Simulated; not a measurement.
## RbCuO2

We look at RbCuO2: an experimental structure (space group Cmcm), with 8 atoms per cell. Sizeable forces remain on the atoms, so the positions aren't those of the computed minimum. Source: COD entry 1527506, which need not be the ambient phase.

```
CELL_PARAMETERS angstrom
2.39000 -6.01000 0.00000
2.39000 6.01000 0.00000
0.00000 0.00000 5.43000
ATOMIC_POSITIONS crystal
Cu 0.00000 0.00000 0.25000
Cu 0.00000 0.00000 0.75000
O 0.89600 0.10400 0.00000
O 0.10400 0.89600 0.50000
O 0.10400 0.89600 0.00000
O 0.89600 0.10400 0.50000
Rb 0.69200 0.30800 0.25000
Rb 0.30800 0.69200 0.75000
```

Numbers behind element symbols give the atom's place in this list.

These are results of DFT, LDA+U, PAW, plane waves, scalar-relativistic (development build ahead of 0.2.0), not measurements.

```json
{"Hubbard term (Dudarev form)": "U − J = 4 eV on Cu d, on Löwdin-orthonormalised all-electron atomic orbitals", "Plane-wave cutoff": "420 eV", "k-point mesh": "4×4×4 (Γ-centred)", "Occupations": "Fermi–Dirac smearing, 0.05 eV", "Valence electrons": "80"}
```

Only collinear orders within this cell were tried; the true ground state may need a larger cell.

Q: The cell was converged 5 times from various starts and settings. Describe the lowest state found.

A: Non-magnetic, a gap of 1.01 eV on the k-mesh.

Q: Which atoms feel the largest force in the lowest state, and how large is it?

A: O3, O4, O5, O6: 0.78 eV/Å.

The run behind this (8 atoms in its input) took 14 s (wall time) on 2 threads of Arm Neoverse V2, with a peak memory of 0.64 GiB. Launch command: `dft run input.yaml --threads 2 --pin off --max-ram 5120MiB --backend cpu --events-out ev --progress --plain --runs-dir out`. The host was shared with other jobs, which can slow a run.
